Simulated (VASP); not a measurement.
# MgB2H8 (P4_2nm) in VASP: notebook

Aim: see how the results for MgB2H8 move with the level of theory and the settings. Levels: PBE, r2SCAN. Tasks: electric field gradients.

Program: VASP 6.6.1. These are calculated values, not measurements. Logs are shortened: lines on timing, memory, paths and dates and some standing lists are left out, and cuts for length are marked.

## 1. Starting point

Symmetry: P4_2nm, No. 102, tetragonal system. Conventional cell: a = 5.649 Å, b = 5.649 Å, c = 6.041 Å, α = 90.00°, β = 90.00°, γ = 90.00°. Mg (site symmetry 2mm) is surrounded by 8 H at 2.08 to 2.18 Å. B (site symmetry m) has 4 H at 1.21 to 1.23 Å as nearest neighbours. Around H (site symmetry 1) lie 1 B at 1.23 Å. H (site symmetry m) has 1 B at 1.22 Å as nearest neighbours. H (site symmetry m) has 1 B at 1.21 Å as nearest neighbours.

The cell comes from a database or a generator and needn't be the stable form of this composition.

## 2. Electric field gradients, PBE

The input, INCAR:

```
SYSTEM = MgB2H8
  PREC = Accurate
  ENCUT = 520
  EDIFF = 1E-8
  ISMEAR = -1
  SIGMA = 0.02
  LREAL = Auto
  LASPH = .True.
  NELM = 100
  ALGO = Fast
  ISIF = 2
  LWAVE = .False.
  LCHARG = .False.
  GGA = PE
  LEFG = .True.
  NBANDS = 33
```

The input, KPOINTS:

```
Automatic mesh
0
Gamma
  5 5 5
  0 0 0
```

The input, POSCAR:

```
MgB2H8
1.0
    5.6491090000      0.0000000000      0.0000000000
    0.0000000000      5.6491090000      0.0000000000
    0.0000000000      0.0000000000      6.0408180000
Mg B H
2 4 16
Direct
    0.5000000000      0.5000000000      0.4997020000
    0.0000000000      0.0000000000      0.9997020000
    0.2394010000      0.7605990000      0.7440970000
    0.7605990000      0.2394010000      0.7440970000
    0.7394010000      0.7394010000      0.2440970000
    0.2605990000      0.2605990000      0.2440970000
    0.0402590000      0.6995990000      0.8030060000
    0.9597410000      0.3004010000      0.8030060000
    0.5402590000      0.8004010000      0.3030060000
    0.4597410000      0.1995990000      0.3030060000
    0.3004010000      0.9597410000      0.8030060000
    0.6995990000      0.0402590000      0.8030060000
    0.8004010000      0.5402590000      0.3030060000
    0.1995990000      0.4597410000      0.3030060000
    0.3796360000      0.6203640000      0.8234500000
    0.6203640000      0.3796360000      0.8234500000
    0.8796360000      0.8796360000      0.3234500000
    0.1203640000      0.1203640000      0.3234500000
    0.2334890000      0.7665110000      0.5438910000
    0.7665110000      0.2334890000      0.5438910000
    0.7334890000      0.7334890000      0.0438910000
    0.2665110000      0.2665110000      0.0438910000
```

Potentials or basis: VASP PAW PBE potentials, release 64 (Mg, B, H).

Command:

```sh
$ cat potpaw_PBE.64/Mg/POTCAR potpaw_PBE.64/B/POTCAR potpaw_PBE.64/H/POTCAR > POTCAR
$ mpirun -np 1 vasp_std > vasp.out
```

OUTCAR:

```text
SYSTEM = MgB2H8
   PREC = Accurate
   ENCUT = 520
   EDIFF = 1E-8
   ISMEAR = -1
   LREAL = Auto
   LASPH = .True.
   NELM = 100
   ISIF = 2
   GGA = PE

 ion  position               nearest neighbor table
   1  0.500  0.500  0.500-   9 2.08  10 2.08  13 2.08  14 2.08  19 2.15  20 2.15  15 2.18  16 2.18
                             5 2.46   6 2.46   3 2.55   4 2.55
   2  0.000  0.000  1.000-   7 2.08   8 2.08  11 2.08  12 2.08  21 2.15  22 2.15  17 2.18  18 2.18
                             3 2.46   4 2.46   5 2.55   6 2.55
   3  0.239  0.761  0.744-  19 1.21  15 1.22   7 1.23  11 1.23   2 2.46   1 2.55
   4  0.761  0.239  0.744-  20 1.21  16 1.22   8 1.23  12 1.23   2 2.46   1 2.55
   5  0.739  0.739  0.244-  21 1.21  17 1.22   9 1.23  13 1.23   1 2.46   2 2.55
   6  0.261  0.261  0.244-  22 1.21  18 1.22  10 1.23  14 1.23   1 2.46   2 2.55
   7  0.040  0.700  0.803-   3 1.23   2 2.08
   8  0.960  0.300  0.803-   4 1.23   2 2.08
   9  0.540  0.800  0.303-   5 1.23   1 2.08
  10  0.460  0.200  0.303-   6 1.23   1 2.08
  11  0.300  0.960  0.803-   3 1.23   2 2.08
  12  0.700  0.040  0.803-   4 1.23   2 2.08
[... 8 lines left out ...]
  21  0.733  0.733  0.044-   5 1.21   2 2.15
  22  0.267  0.267  0.044-   6 1.21   2 2.15

  LATTYP: Found a simple tetragonal cell.
 ALAT       =     5.6491090000
 C/A-ratio  =     1.0693399614

  Lattice vectors:

 A1 = (   5.6491090000,   0.0000000000,   0.0000000000)
 A2 = (   0.0000000000,   5.6491090000,   0.0000000000)
 A3 = (   0.0000000000,   0.0000000000,   6.0408180000)

Analysis of symmetry for initial positions (statically):
=====================================================================
 Subroutine PRICEL returns:
 Original cell was already a primitive cell.

 Routine SETGRP: Setting up the symmetry group for a
 simple tetragonal supercell.

 Subroutine GETGRP returns: Found  8 space group operations
 (whereof  4 operations were pure point group operations)
 out of a pool of 16 trial point group operations.

The static configuration has the point symmetry C_2v.
 The point group associated with its full space group is C_4v.

Analysis of symmetry for dynamics (positions and initial velocities):
=====================================================================
 Subroutine PRICEL returns:
 Original cell was already a primitive cell.

 Routine SETGRP: Setting up the symmetry group for a
 simple tetragonal supercell.

 Subroutine GETGRP returns: Found  8 space group operations
 (whereof  4 operations were pure point group operations)
 out of a pool of 16 trial point group operations.

The dynamic configuration has the point symmetry C_2v.
 The point group associated with its full space group is C_4v.

 Subroutine INISYM returns: Found  8 space group operations
 (whereof  4 operations are pure point group operations),
 and found     1 'primitive' translations

----------------------------------------------------------------------------------------

                                     Primitive cell

  volume of cell :     192.7772

  direct lattice vectors                    reciprocal lattice vectors
     5.649109000  0.000000000  0.000000000     0.177019066  0.000000000  0.000000000
     0.000000000  5.649109000  0.000000000     0.000000000  0.177019066  0.000000000
     0.000000000  0.000000000  6.040818000     0.000000000  0.000000000  0.165540495

  length of vectors
     5.649109000  5.649109000  6.040818000     0.177019066  0.177019066  0.165540495

  position of ions in fractional coordinates (direct lattice)
     0.500000000  0.500000000  0.499702000
     0.000000000  0.000000000  0.999702000
     0.239401000  0.760599000  0.744097000
     0.760599000  0.239401000  0.744097000
     0.739401000  0.739401000  0.244097000
     0.260599000  0.260599000  0.244097000
[... 14 lines left out ...]
     0.733489000  0.733489000  0.043891000
     0.266511000  0.266511000  0.043891000

  ion indices of the primitive-cell ions
   primitive index   ion index
                 1           1
                 2           2
                 3           3
[... 91 lines left out ...]
   ISYM   =      2    0-nonsym 1-usesym 2-fastsym
   POTIM  = 0.5000    time-step for ionic-motion
   TEBEG  =    0.0;   TEEND  =   0.0 temperature during run
   PSTRESS=    0.0 pullay stress
   NELECT =      32.0000    total number of electrons
   NUPDOWN=      -1.0000    fix difference up-down
   EMIN   =  10.00;   EMAX   =-10.00  energy-range for DOS
   EFERMI =   0.00;   METHOD = LEGACY
   ISMEAR =    -1;   SIGMA  =   0.02  broadening in eV -4-tet -1-fermi 0-gaus
   EFERMI_NEDOS =   21; number of points for ismear=-14 and -15
   IALGO  =     68    algorithm
   IMIX   =      4    mixing-type and parameters
     AMIX     =   0.40;   BMIX     =  1.00
     AMIX_MAG =   1.60;   BMIX_MAG =  1.00
  volume/ion in A,a.u.               =       8.76        59.13
  Fermi-wavevector in a.u.,A,eV,Ry     =   0.899718  1.700220 11.013807  0.809492
  Thomas-Fermi vector in A             =   2.022586
   LORBIT       =      0    0 simple, 1 ext, 2 COOP (PROOUT), +10 PAW based schemes
   GGA     = PE    functional components
   LHFCALC =     F    Hartree Fock is set to
   AEXX    =    0.0000 exact exchange contribution
   IVDW    =     0    specifies the selected vdW correction
   LEPSILON=     F    determine dielectric tensor
   LRPA    =     F    only Hartree local field effects (RPA)
 non-spin polarized calculation
 RMM-DIIS sequential band-by-band and
  energy-cutoff  :      520.00
  volume of cell :      192.78
 maximum number of plane-waves:      5215
 NGX is ok and might be reduce to    42
   NGX = 21   NGY = 21   NGZ = 23

 number of electron      32.0000008 magnetization

 Free energy of the ion-electron system (eV)
  ---------------------------------------------------
  ext. energy  EPLUGINS =         0.00000000
  ---------------------------------------------------
  free energy    TOTEN  =       -88.04988759 eV

  energy without entropy =      -88.04988759  energy(sigma->0) =      -88.04988759

 E-fermi :  -2.6575     XC(G=0):  -7.6754

 val. band max:       -3.1246001640   @ k =   0.4000   0.4000   0.4000
 cond. band min:       2.5175374745   @ k =   0.0000   0.0000   0.0000
 fundamental gap:      5.6421376385
 Fermi energy:        -2.6575011559

 k-point     1 :       0.0000    0.0000    0.0000
  band No.  band energies     occupation
      1     -10.5171      2.00000
      2      -9.0803      2.00000
      3      -8.8101      2.00000
      4      -8.8101      2.00000
      5      -6.1081      2.00000
      6      -5.3460      2.00000
[... 547 lines left out ...]
     27       6.9351      0.00000
     28       7.1035      0.00000
 [bands above 28 left out]

------------------------ aborting loop because EDIFF is reached ----------------------------------------

  FORCE on cell =-STRESS in cart. coord.  units (eV):
  Direction    XX          YY          ZZ          XY          YZ          ZX
  --------------------------------------------------------------------------------------
  -------------------------------------------------------------------------------------
  Total        0.0033125      0.0033125     -0.7630185      0.0000000      0.0000000      0.0000000
  in kB        0.0275301      0.0275301     -6.3414711      0.0000000      0.0000000      0.0000000
  external PRESSURE =      -2.0954703 kB  Pullay stress =       0.0000000 kB

 VOLUME and BASIS-vectors are now :
 -----------------------------------------------------------------------------
  energy-cutoff  :      520.00
  volume of cell :      192.78
      direct lattice vectors                 reciprocal lattice vectors
     5.649109000  0.000000000  0.000000000     0.177019066  0.000000000  0.000000000
     0.000000000  5.649109000  0.000000000     0.000000000  0.177019066  0.000000000
     0.000000000  0.000000000  6.040818000     0.000000000  0.000000000  0.165540495

 POSITION                                       TOTAL-FORCE (eV/Angst)
 -----------------------------------------------------------------------------------
      2.82455      2.82455      3.01861         0.000000     -0.000000      0.017893
      0.00000      0.00000      6.03902         0.000000     -0.000000      0.017893
      1.35240      4.29671      4.49495        -0.089623      0.089623      0.151452
      4.29671      1.35240      4.49495         0.089623     -0.089623      0.151452
      4.17696      4.17696      1.47455        -0.089623     -0.089623      0.151452
      1.47215      1.47215      1.47455         0.089623      0.089623      0.151452
[... 14 lines left out ...]
      4.14356      4.14356      0.26514        -0.010609     -0.010609     -0.209528
      1.50555      1.50555      0.26514         0.010609      0.010609     -0.209528
 -----------------------------------------------------------------------------------
    total drift:                                0.000000     -0.000000      0.000448

  FREE ENERGIE OF THE ION-ELECTRON SYSTEM (eV)
  ---------------------------------------------------
  free  energy   TOTEN  =       -88.0498875872 eV

  energy  without entropy=      -88.0498875872  energy(sigma->0) =      -88.04988759

 Electric field gradients (V/A^2)
---------------------------------------------------------------------
 ion       V_xx      V_yy      V_zz      V_xy      V_xz      V_yz
---------------------------------------------------------------------
   1       0.922     0.922    -1.845     3.941     0.000     0.000
   2       0.922     0.922    -1.845    -3.941     0.000     0.000
   3       0.629     0.629    -1.258    -0.872    -2.660     2.660
   4       0.629     0.629    -1.258    -0.872     2.660    -2.660
   5       0.629     0.629    -1.258     0.872    -2.660    -2.660
   6       0.629     0.629    -1.258     0.872     2.660     2.660
[... 14 lines left out ...]
  21      -9.296    -9.296    18.591     1.512    -0.086    -0.086
  22      -9.296    -9.296    18.591     1.512     0.086     0.086
---------------------------------------------------------------------

 Electric field gradients after diagonalization (V/A^2)
 (convention: |V_zz| > |V_xx| > |V_yy|)
----------------------------------------------------------------------
 ion       V_xx      V_yy      V_zz     asymmetry (V_yy - V_xx)/ V_zz
----------------------------------------------------------------------
   1      -3.019    -1.845     4.864       0.241
   2      -3.019    -1.845     4.864       0.241
   3      -3.885    -0.243     4.128       0.882
   4      -3.885    -0.243     4.128       0.882
   5      -3.885    -0.243     4.128       0.882
   6      -3.885    -0.243     4.128       0.882
[... 14 lines left out ...]
  21     -10.808    -7.784    18.592       0.163
  22     -10.808    -7.784    18.592       0.163
----------------------------------------------------------------------

           NMR quadrupolar parameters

 Cq : quadrupolar parameter    Cq=e*Q*V_zz/h
 eta: asymmetry parameters     (V_yy - V_xx)/ V_zz
 Q  : nuclear electric quadrupole moment in mb (millibarn)
----------------------------------------------------------------------
 ion       Cq(MHz)       eta       Q (mb)
----------------------------------------------------------------------
   1       0.012       0.241       1.000
   2       0.012       0.241       1.000
   3       0.010       0.882       1.000
   4       0.010       0.882       1.000
   5       0.010       0.882       1.000
   6       0.010       0.882       1.000
[... 14 lines left out ...]
  21       0.045       0.163       1.000
  22       0.045       0.163       1.000
----------------------------------------------------------------------
```

Wall time 4 min (1 thread of Intel Xeon Platinum 8375C at 2.90GHz (Ice Lake), shared host); peak memory 0.31 GiB.

What came out:

```yaml
Free_energy: -88.0499 eV
Pressure: -0.2 GPa
Largest_force: 0.210 eV/Å
Band_gap_on_the_k_mesh: 5.64 eV, indirect (least direct gap 5.70 eV)
```

Forces on the atoms (eV/Å):
```
Mg   0.000  0.000  0.018
Mg   0.000  0.000  0.018
B   -0.090  0.090  0.151
B    0.090 -0.090  0.151
B   -0.090 -0.090  0.151
B    0.090  0.090  0.151
H    0.062  0.051  0.050
H   -0.062 -0.051  0.050
H    0.062 -0.051  0.050
H   -0.062  0.051  0.050
H   -0.051 -0.062  0.050
H    0.051  0.062  0.050
H   -0.051  0.062  0.050
H    0.051 -0.062  0.050
H    0.005 -0.005 -0.050
H   -0.005  0.005 -0.050
H    0.005  0.005 -0.050
H   -0.005 -0.005 -0.050
H   -0.011  0.011 -0.210
H    0.011 -0.011 -0.210
H   -0.011 -0.011 -0.210
H    0.011  0.011 -0.210
```

Electric field gradients, principal values (V/Å²):
```tsv
atom	Vxx	Vyy	Vzz
1 Mg	-1.845	-3.019	4.864
2 Mg	-1.845	-3.019	4.864
3 B	-0.243	-3.885	4.128
4 B	-0.243	-3.885	4.128
5 B	-0.243	-3.885	4.128
6 B	-0.243	-3.885	4.128
7 H	-6.601	-10.089	16.690
8 H	-6.601	-10.089	16.690
9 H	-6.601	-10.089	16.690
10 H	-6.601	-10.089	16.690
11 H	-6.601	-10.089	16.690
12 H	-6.601	-10.089	16.690
13 H	-6.601	-10.089	16.690
14 H	-6.601	-10.089	16.690
15 H	-7.529	-10.074	17.603
16 H	-7.529	-10.074	17.603
17 H	-7.529	-10.074	17.603
18 H	-7.529	-10.074	17.603
19 H	-7.784	-10.808	18.592
20 H	-7.784	-10.808	18.592
21 H	-7.784	-10.808	18.592
22 H	-7.784	-10.808	18.592
```

Caveat: an odd mesh through Γ misses points on the zone boundary, where band edges often lie.

(Part 1 of 2 ends here.)
